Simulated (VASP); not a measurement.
# InTe (Fm-3m) in VASP: settings compared, part 2 of 2

VASP 6.6.1. The steps go on from the part before.

### 3 Single point, r2SCAN

Input file POSCAR:

```
InTe
1.0
    0.0000000000      3.1198278443      3.1198278443
    3.1198278443      0.0000000000      3.1198278443
    3.1198278443      3.1198278443      0.0000000000
In Te
1 1
Direct
    0.0000000000      0.0000000000      0.0000000000
    0.5000000000      0.5000000000      0.5000000000
```

Input file INCAR.step1:

```
  PREC = Accurate
  ENCUT = 520
  ISMEAR = -1
  SIGMA = 0.08
  LREAL = F
  LASPH = T
  NELM = 100
  NBANDS = 16
  GGA = PE
  ALGO = Normal
  EDIFF = 1E-4
  LWAVE = T
  LCHARG = F
```

Input file INCAR.step2:

```
  PREC = Accurate
  ENCUT = 520
  EDIFF = 1E-6
  ISMEAR = -1
  SIGMA = 0.08
  LREAL = F
  LASPH = T
  NELM = 100
  ALGO = Normal
  ISIF = 2
  LWAVE = F
  LCHARG = F
  METAGGA = R2SCAN
  LMIXTAU = T
  NBANDS = 16
  ISTART = 1
```

Input file KPOINTS:

```
regular mesh
0
Gamma
  9 9 9
```

Potentials or basis: VASP PAW PBE potentials, release 64 (In_d, Te).

Command:

```
> cat potpaw_PBE.64/In_d/POTCAR potpaw_PBE.64/Te/POTCAR > POTCAR
> cp INCAR.step1 INCAR
> mpirun -np 1 vasp_std > vasp.out
> cp INCAR.step2 INCAR
> mpirun -np 1 vasp_std > vasp.out
```

OUTCAR:

```text
PREC = Accurate
   ENCUT = 520
   EDIFF = 1E-6
   ISMEAR = -1
   LREAL = F
   LASPH = T
   NELM = 100
   ISIF = 2
   METAGGA = R2SCAN
   ISTART = 1

 ion  position               nearest neighbor table
   1  0.000  0.000  0.000-   2 3.12   2 3.12   2 3.12   2 3.12   2 3.12   2 3.12
   2  0.500  0.500  0.500-   1 3.12   1 3.12   1 3.12   1 3.12   1 3.12   1 3.12

  LATTYP: Found a face centered cubic cell.
 ALAT       =     6.2396556886

  Lattice vectors:

 A1 = (   0.0000000000,   3.1198278443,   3.1198278443)
 A2 = (   3.1198278443,   0.0000000000,   3.1198278443)
 A3 = (   3.1198278443,   3.1198278443,   0.0000000000)

Analysis of symmetry for initial positions (statically):
=====================================================================
 Subroutine PRICEL returns:
 Original cell was already a primitive cell.

 Routine SETGRP: Setting up the symmetry group for a
 face centered cubic supercell.

 Subroutine GETGRP returns: Found 48 space group operations
 (whereof 48 operations were pure point group operations)
 out of a pool of 48 trial point group operations.

The static configuration has the point symmetry O_h .

Analysis of symmetry for dynamics (positions and initial velocities):
=====================================================================
 Subroutine PRICEL returns:
 Original cell was already a primitive cell.

 Routine SETGRP: Setting up the symmetry group for a
 face centered cubic supercell.

 Subroutine GETGRP returns: Found 48 space group operations
 (whereof 48 operations were pure point group operations)
 out of a pool of 48 trial point group operations.

The dynamic configuration has the point symmetry O_h .

 Subroutine INISYM returns: Found 48 space group operations
 (whereof 48 operations are pure point group operations),
 and found     1 'primitive' translations

----------------------------------------------------------------------------------------

                                     Primitive cell

  volume of cell :      60.7326

  direct lattice vectors                    reciprocal lattice vectors
     0.000000000  3.119827844  3.119827844    -0.160265253  0.160265253  0.160265253
     3.119827844  0.000000000  3.119827844     0.160265253 -0.160265253  0.160265253
     3.119827844  3.119827844  0.000000000     0.160265253  0.160265253 -0.160265253

  length of vectors
     4.412102850  4.412102850  4.412102850     0.277587562  0.277587562  0.277587562

  position of ions in fractional coordinates (direct lattice)
     0.000000000  0.000000000  0.000000000
     0.500000000  0.500000000  0.500000000

  ion indices of the primitive-cell ions
   primitive index   ion index
                 1           1
                 2           2

----------------------------------------------------------------------------------------

 KPOINTS: regular mesh

Automatic generation of k-mesh.
 Grid dimensions read from file:
 generate k-points for:    9    9    9

 Generating k-lattice:

  Cartesian coordinates                     Fractional coordinates (reciprocal lattice)
    -0.017807250  0.017807250  0.017807250     0.111111111  0.000000000  0.000000000
     0.017807250 -0.017807250  0.017807250     0.000000000  0.111111111  0.000000000
     0.017807250  0.017807250 -0.017807250     0.000000000  0.000000000  0.111111111

  Length of vectors
     0.030843062  0.030843062  0.030843062

  Shift w.r.t. Gamma in fractional coordinates (k-lattice)
     0.000000000  0.000000000  0.000000000

 Subroutine IBZKPT returns following result:
 ===========================================

 Found     35 irreducible k-points:

 Following reciprocal coordinates:
            Coordinates               Weight
  0.000000  0.000000  0.000000      1.000000
  0.111111  0.000000  0.000000      8.000000
  0.222222  0.000000  0.000000      8.000000
  0.333333  0.000000  0.000000      8.000000
  0.444444  0.000000  0.000000      8.000000
  0.111111  0.111111  0.000000      6.000000
[... 16 lines left out ...]
 -0.333333  0.333333  0.000000     12.000000
  0.444444  0.444444  0.000000      6.000000
 [... further k-points ...]
   k-points           NKPTS =     35   k-points in BZ     NKDIM =     35   number of bands    NBANDS=     16
   number of dos      NEDOS =    301   number of ions     NIONS =      2
   total plane-waves  NPLWV =  46656
   dimension x,y,z NGX =    36 NGY =   36 NGZ =   36
   dimension x,y,z NGXF=    72 NGYF=   72 NGZF=   72
   ions per type =               1   1
   NGX,Y,Z   is equivalent  to a cutoff of  13.56, 13.56, 13.56 a.u.
   NGXF,Y,Z  is equivalent  to a cutoff of  27.13, 27.13, 27.13 a.u.
 SYSTEM =  unknown system
   PREC   = accura    normal or accurate (medium, high low for compatibility)
   ISTART =      1    job   : 0-new  1-cont  2-samecut
   ICHARG =      0    charge: 1-file 2-atom 10-const
   ISPIN  =      1    spin polarized calculation?
   LNONCOLLINEAR =      F non collinear calculations
   LSORBIT =      F    spin-orbit coupling
   LASPH  =      T    aspherical Exc in radial PAW
   ENCUT  =  520.0 eV  38.22 Ry    6.18 a.u.   8.20  8.20  8.20*2*pi/ulx,y,z
   NELM   =    100;   NELMIN=  2; NELMDL=  0     # of ELM steps
   EDIFF  = 0.1E-05   stopping-criterion for ELM
   LREAL  =      F    real-space projection
   EDIFFG = 0.1E-04   stopping-criterion for IOM
   NSW    =      0    number of steps for IOM
   IBRION =     -1    ionic relax: 0-MD 1-quasi-New 2-CG
   NFREE  =      0    steps in history (QN), initial steepest desc. (CG)
   ISIF   =      2    stress and relaxation
   ISYM   =      2    0-nonsym 1-usesym 2-fastsym
   POTIM  = 0.5000    time-step for ionic-motion
   TEBEG  =    0.0;   TEEND  =   0.0 temperature during run
   PSTRESS=    0.0 pullay stress
   NELECT =      19.0000    total number of electrons
   NUPDOWN=      -1.0000    fix difference up-down
   EMIN   =  10.00;   EMAX   =-10.00  energy-range for DOS
   EFERMI =   0.00;   METHOD = LEGACY
   ISMEAR =    -1;   SIGMA  =   0.08  broadening in eV -4-tet -1-fermi 0-gaus
   EFERMI_NEDOS =   21; number of points for ismear=-14 and -15
   IALGO  =     38    algorithm
   IMIX   =      4    mixing-type and parameters
     AMIX     =   0.40;   BMIX     =  1.00
     AMIX_MAG =   1.60;   BMIX_MAG =  1.00
  volume/ion in A,a.u.               =      30.37       204.92
  Fermi-wavevector in a.u.,A,eV,Ry     =   1.111353  2.100153 16.804634  1.235106
  Thomas-Fermi vector in A             =   2.247915
   LORBIT       =      0    0 simple, 1 ext, 2 COOP (PROOUT), +10 PAW based schemes
   METAGGA = R2SCAN    functional components
   LHFCALC =     F    Hartree Fock is set to
   AEXX    =    0.0000 exact exchange contribution
   IVDW    =     0    specifies the selected vdW correction
   LEPSILON=     F    determine dielectric tensor
   LRPA    =     F    only Hartree local field effects (RPA)
 non-spin polarized calculation
  energy-cutoff  :      520.00
  volume of cell :       60.73
 maximum number of plane-waves:      1652
 NGX is ok and might be reduce to    36
   NGX = 17   NGY = 17   NGZ = 17

 number of electron      18.9999999 magnetization

 Free energy of the ion-electron system (eV)
  ---------------------------------------------------
  ext. energy  EPLUGINS =         0.00000000
  ---------------------------------------------------
  free energy    TOTEN  =       -48.77895852 eV

  energy without entropy =      -48.75640539  energy(sigma->0) =      -48.76768195

 E-fermi :   6.6218     XC(G=0): -10.0312

 val. band max:        6.5162323282   @ k =  -0.3333   0.3333   0.1111
 cond. band min:       6.6426506004   @ k =  -0.3333   0.4444   0.2222
 fundamental gap:      0.1264182722
 Fermi energy:         6.6218250713

 k-point     1 :       0.0000    0.0000    0.0000
  band No.  band energies     occupation
      1      -8.7752      2.00000
      2      -8.7752      2.00000
      3      -8.7462      2.00000
      4      -8.7462      2.00000
      5      -8.7462      2.00000
      6      -6.3846      2.00000
[... 8 lines left out ...]
     15      12.4099      0.00000
     16      12.4099      0.00000
[... 419 lines left out ...]
 k-point    24 :       0.4444    0.4444    0.0000
  band No.  band energies     occupation
      1      -8.9418      2.00000
      2      -8.7610      2.00000
      3      -8.7597      2.00000
      4      -8.7105      2.00000
      5      -8.7105      2.00000
      6      -4.7371      2.00000
[... 8 lines left out ...]
     15      16.8643      0.00000
     16      18.6673      0.00000

 [... further k-points ...]
[... 5 lines left out ...]
  --------------------------------------------------------------------------------------
  -------------------------------------------------------------------------------------
  Total       -0.0070009     -0.0070009     -0.0070009      0.0000000      0.0000000     -0.0000000
  in kB       -0.1846886     -0.1846886     -0.1846886      0.0000000      0.0000000     -0.0000000
  external PRESSURE =      -0.1846886 kB  Pullay stress =       0.0000000 kB

 VOLUME and BASIS-vectors are now :
 -----------------------------------------------------------------------------
  energy-cutoff  :      520.00
  volume of cell :       60.73
      direct lattice vectors                 reciprocal lattice vectors
     0.000000000  3.119827844  3.119827844    -0.160265253  0.160265253  0.160265253
     3.119827844  0.000000000  3.119827844     0.160265253 -0.160265253  0.160265253
     3.119827844  3.119827844  0.000000000     0.160265253  0.160265253 -0.160265253

 POSITION                                       TOTAL-FORCE (eV/Angst)
 -----------------------------------------------------------------------------------
      0.00000      0.00000      0.00000         0.000000      0.000000      0.000000
      3.11983      3.11983      3.11983        -0.000000     -0.000000     -0.000000
 -----------------------------------------------------------------------------------
    total drift:                               -0.000000      0.000000      0.000000

  FREE ENERGIE OF THE ION-ELECTRON SYSTEM (eV)
  ---------------------------------------------------
  free  energy   TOTEN  =       -48.7789585162 eV

  energy  without entropy=      -48.7564053912  energy(sigma->0) =      -48.76768195
```

OSZICAR.step1:

```text
N       E                     dE             d eps       ncg     rms          rms(c)
DAV:   1     0.119348717567E+03    0.11935E+03   -0.83410E+03  1120   0.121E+03
DAV:   2     0.164486041613E+01   -0.11770E+03   -0.11405E+03  1200   0.307E+02
DAV:   3    -0.614581481586E+01   -0.77907E+01   -0.77047E+01  1520   0.758E+01
DAV:   4    -0.635416649143E+01   -0.20835E+00   -0.20832E+00  1384   0.133E+01
DAV:   5    -0.636047393353E+01   -0.63074E-02   -0.63074E-02  1672   0.196E+00    0.487E+00
DAV:   6    -0.629559061880E+01    0.64883E-01   -0.12503E-01  1608   0.515E+00    0.289E+00
DAV:   7    -0.629451702598E+01    0.10736E-02   -0.45009E-02  1584   0.201E+00    0.782E-01
DAV:   8    -0.629493525662E+01   -0.41823E-03   -0.57814E-03  1496   0.997E-01    0.129E-01
DAV:   9    -0.629500588105E+01   -0.70624E-04   -0.35287E-04  1496   0.236E-01
   1 F= -.62950059E+01 E0= -.62824380E+01  d E =-.251358E-01
```

It took 1.7 min on 1 thread of Intel Xeon Platinum 8488C (Sapphire Rapids), shared host; peak memory 0.23 GiB.

Results:

| Quantity | Value |
| --- | --- |
| Free energy | -48.7790 eV |
| Pressure | 0.0 GPa |
| Band gap on the k mesh | none (metal or under the smearing width) |

Caveat: the PAW data sets were made with another functional, which shifts forces and pressure a little.
